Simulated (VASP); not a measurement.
# FeB2 under changes of volume

One of the cells (7.047 Å³/atom); the others are scaled copies at fixed shape and fractional positions:

```
Fe B
1.0
     3.03272    0.00000    0.00000
    -1.51636    2.62641    0.00000
     0.00000    0.00000    2.65412
Fe B
1 2
Direct
  0.00000 0.00000 0.00000
  0.66667 0.33333 0.50000
  0.33333 0.66667 0.50000
```

| Property | Result |
| --- | --- |
| Program | VASP 6.6.1 |
| Functional | PBEsol |
| Potentials or basis | VASP PAW PBE potentials, release 64 (Fe, B) |
| Cutoff | 520 eV |
| k mesh | 8 × 8 × 8 |
| Occupations | fermi-dirac, width 0.05 eV |
| Spin | collinear spin, ferromagnetic start |
| Starting moments | [3.0, 0.0, 0.0] μB |

| volume (Å³/atom) | energy over the lowest point (meV/atom) | pressure (GPa) | moment (μB per cell) |
| --- | --- | --- | --- |
| 6.765 | 12.87 | 14.7 | 0.55 |
| 6.906 | ? | ? | ? |
| 7.047 | 0.00 | 0.4 | 0.61 |
| 7.188 | 2.40 | -5.8 | 0.63 |
| 7.329 | 9.96 | -11.3 | 0.65 |

Question: What does the run at 6.906 Å³/atom give?

Answer: Energy over the lowest point 3.28 meV/atom; pressure 7.1 GPa; moment 0.58 μB per cell.

Worked out: A Birch-Murnaghan fit of order 2 (a polynomial in V^(-2/3)) to the other rows has its minimum at 7.06 Å³/atom with B0 = V·E''(V) = 321 GPa at fixed shape and positions, which overstates the stiffness. It gives 3.29 meV/atom at 6.906 Å³/atom, against the run's 3.28, and -dE/dV = 7.2 GPa, against 7.1. A straight line through the other rows of the moment, of slope 0.178 μB per Å³/atom, gives 0.58 μB, against the run's 0.58.

Energies are extrapolated to zero smearing.

Caveats: the PAW data sets were made with another functional, which shifts forces and pressure a little; a cell with one magnetic atom can't hold antiferromagnetic order, which such compounds often take.

Time and hardware: 5 timed runs behind this (PBEsol equation of state; inputs of 3 atoms) needed 17 to 19 s of wall time each (median 18 s), on one MPI rank of Intel Xeon Platinum 8488C (Sapphire Rapids). Launch command: `mpirun -np 1 vasp_std > vasp.out`. The hosts were shared, so the times are rough.
